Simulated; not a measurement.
**Computed properties of SiO2 (I2_12_12_1)**

All numbers come from a plane-wave code. Spin-unpolarised throughout; all numbers are computed.

A 12-atom cell of SiO2 started from a crystallographic database, relaxed with r2SCAN. Around Si lie 4 O at 1.62–1.64 Å; around Si lie 4 O at 1.63–1.65 Å; around O lie 2 Si at 1.63–1.64 Å; around O lie 2 Si at 1.62 Å; around O lie 2 Si at 1.65 Å.

Space group I2_12_12_1 (No. 24). a = 4.188 Å, b = 4.546 Å, c = 15.412 Å, α = 90.00°, β = 90.00°, γ = 90.00°
```tsv
atom	site	symmetry	x	y	z
Si	4c	..2	0.5000	0.7500	0.8102
Si	4c	..2	0.0000	0.2500	0.5630
O	8d	1	0.2386	0.0786	0.6291
O	4a	2..	0.3367	0.5000	0.7500
O	4b	.2.	0.2500	0.5686	0.0000
```

Relaxed lattice by functional, symmetry kept:

| functional | k mesh | a (Å) | b (Å) | c (Å) | volume (Å³/atom) |
| --- | --- | --- | --- | --- | --- |
| PBE | 8×8×8 | 4.250 | 4.694 | 15.476 | 12.87 |
| r2SCAN | 8×8×8 | 4.188 | 4.546 | 15.412 | 12.23 |

Band edges at fixed r2SCAN geometry:
```
 level  k mesh  gap (eV)      kind                       edges  least direct gap (eV)
r2SCAN   8×8×8      6.19  indirect  (0.010, -0.021, 0.427) → Γ                   6.24
 HSE06   6×6×6      7.35  indirect  (0.010, -0.021, 0.427) → Γ                   7.41
  PBE0   6×6×6      8.12  indirect  (0.010, -0.021, 0.427) → Γ                   8.18
```
Wave cutoffs: 420 eV, 500 eV (r2SCAN).
Points off the special ones are mesh points or PBE's searched band edges, reused at the other levels. PBE's own run along the path (5.47 eV) came before the search for the edges and missed one, so it isn't listed.

With HSE06 the valence top lies at k = (0.010, -0.021, 0.427) and the conduction bottom at Γ, 7.35 eV higher; the smallest vertical gap, at Γ, is 7.41 eV.

Among these functionals the gap stays indirect.

r2SCAN (ground state on 8×8×8): ε∞: 2.51, 2.27 and 2.54 along x, y and z. Born charges, averaged over directions: Si +3.14 to +3.24, O -1.64 to -1.57 e. The program notes that the ground state's band table doesn't vouch for all the bands that the response reads.

Coordinates of k points refer to the reciprocal vectors of the primitive cell of the runs.

Time and hardware: 7 timed runs behind this (inputs of 12 atoms) took 58 s to 7.1 min of wall time each (median 3.2 min), on one NVIDIA H100 GPU, with 2 threads of AMD EPYC 7R13 (Zen 3). Among them: r2SCAN single point, 58 s; PBE band structure, 94 s; r2SCAN relaxation, 2.4 min; PBE relaxation, 3.2 min; PBE0 single point, 3.7 min; HSE06 single point, 4.2 min. Each time covers all that its run computed. The hosts were shared, and the program was a development build.
